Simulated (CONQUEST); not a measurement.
## ZnO (zincite) under changes of volume

One of the cells (11.900 Å³/atom); the others are scaled copies at fixed shape and fractional positions:

```
CELL_PARAMETERS angstrom
3.24931 0.00000 0.00000
0.00000 5.20571 0.00000
0.00000 0.00000 5.62797
ATOMIC_POSITIONS crystal
Zn 0.00000 0.00000 0.33333
Zn 0.50000 0.00000 0.83333
Zn 0.00000 0.50000 0.66667
Zn 0.50000 0.50000 0.16667
O 0.00000 0.87901 0.66667
O 0.50000 0.87901 0.16667
O 0.00000 0.37901 0.33333
O 0.50000 0.37901 0.83333
```

* Program: CONQUEST 1.3
* Functional: PBE
* Potentials or basis: PseudoDojo NC PBE, DZP, grid of 36 × 60 × 60 points
* k mesh: 8 × 5 × 5
* Occupations: fermi-dirac, width 0.05 eV
* Spin: no spin polarisation

```tsv
volume (Å³/atom)	energy over the lowest point (meV/atom)	pressure (GPa)	gap on the mesh (eV)
11.186	80.04	19.4	1.01
11.424	54.13	15.6	0.97
11.662	?	?	?
11.900	18.75	8.5	0.90
12.138	8.56	5.4	0.86
12.376	2.59	2.8	0.83
12.614	0.00	0.7	0.79
```

What does the run at 11.662 Å³/atom give?

Energy over the lowest point 33.79 meV/atom; pressure 11.8 GPa; gap on the mesh 0.93 eV.

Worked out: A Birch-Murnaghan fit of order 3 (a polynomial in V^(-2/3)) to the other rows has its minimum at 12.66 Å³/atom, just outside them, with B0 = V·E''(V) = 117 GPa and B' = 5.0 at fixed shape and positions, which overstates the stiffness. It gives 33.83 meV/atom at 11.662 Å³/atom, against the run's 33.79, and -dE/dV = 11.8 GPa, against 11.8. A straight line through the other rows of the gap, of slope -1.81 eV per unit of ln V, gives 0.93 eV, against the run's 0.93.

Energies are extrapolated to zero smearing.

Caveats: an odd mesh through Γ misses points on the zone boundary, where band edges often lie; the basis of atomic orbitals isn't converged, which shifts pressures, moduli and gaps; the real-space grid is too coarse here: the forces don't sum to zero and aren't listed, and the energy moves when atoms move against the grid (some runs).

Cost: 7 timed runs behind this (PBE equation of state) took 50 to 57 s of wall time each (median 55 s), on one thread of AMD EPYC 9R45 (Zen 5). Launch command: `Conquest`. The hosts were shared, so the times are rough.
